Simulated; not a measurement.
**²⁷Al fingerprints of the forms of CaAl₂SiO₆**

The numbers come from a DFT calculation (PBE, plane waves and PAW, scalar-relativistic, 420 eV cutoff). Q(²⁷Al) = 146.6 mb, I = 5/2. The cells come from the Materials Project (computed, not necessarily observed phases), with the atoms as given or relaxed (PBE, cell held). Spin–orbit coupling is left out.

(1) Rank the structures by their largest ²⁷Al |C_Q|, smallest first.
A. P2/c, 40 atoms in the cell run; Al sites: (1) 4 O at 1.74–1.79 Å. (2) 6 O at 1.84–2.20 Å. (3) 6 O at 1.92–2.00 Å.
B. P2_1/c, 40 atoms in the cell run; Al sites: (1) 4 O at 1.74–1.80 Å. (2) 6 O at 1.82–2.14 Å.
C. Cc, 20 atoms in the cell run; Al sites: (1) 4 O at 1.74–1.80 Å. (2) 6 O at 1.85–2.09 Å.

## Answers

(1) B (3.58 MHz), C (7.95 MHz), A (9.58 MHz).

Run times: 3 timed runs behind this took 53 s to 6.6 min of wall time each, on one thread of Arm Neoverse V2 or Intel Xeon Platinum 8259CL (Skylake/Cascade Lake). Shared hosts; development build.
